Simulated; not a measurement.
Input and command of a plane-wave DFT calculation:

```yaml
crystal:
  lattice:
    - [-0.3860574921, 3.474517429, 3.474517429]
    - [3.474517429, -0.3860574921, 3.474517429]
    - [3.474517429, 3.474517429, -0.3860574921]
  atoms:
    - { symbol: Na, position: [0.25, 0.25, 0.25] }
    - { symbol: Na, position: [0.75, 0.75, 0.75] }
    - { symbol: Te, position: [0.0, 0.0, 0.0] }
basis:
  ecutwfc: 500
kpoints:
  mp_grid: { grid: [6, 6, 6] }
hamiltonian:
  xc: r2scan
scf:
  occupations: { method: gaussian, width: 0.05 }
output:
  forces: true
  stress: true
  eigenvalues: true
```

```bash
dft run input.yaml --threads 1 --pin off --max-ram 2560MiB --backend cpu --events-out ev --progress --plain --runs-dir out
```

Processor: Oxide Virtual Turin-like Processor (Zen 5), 1 thread, on a host shared with other jobs.

Task: How long does it run, and how much memory does it take?

Result: About 4.7 s on 1 thread of Oxide Virtual Turin-like Processor (Zen 5), on a shared host, peak memory 0.62 GiB. It solves 21 bands at 32 k points (the mesh reduced by symmetry) with about 2449 plane waves, in 6 SCF iterations.
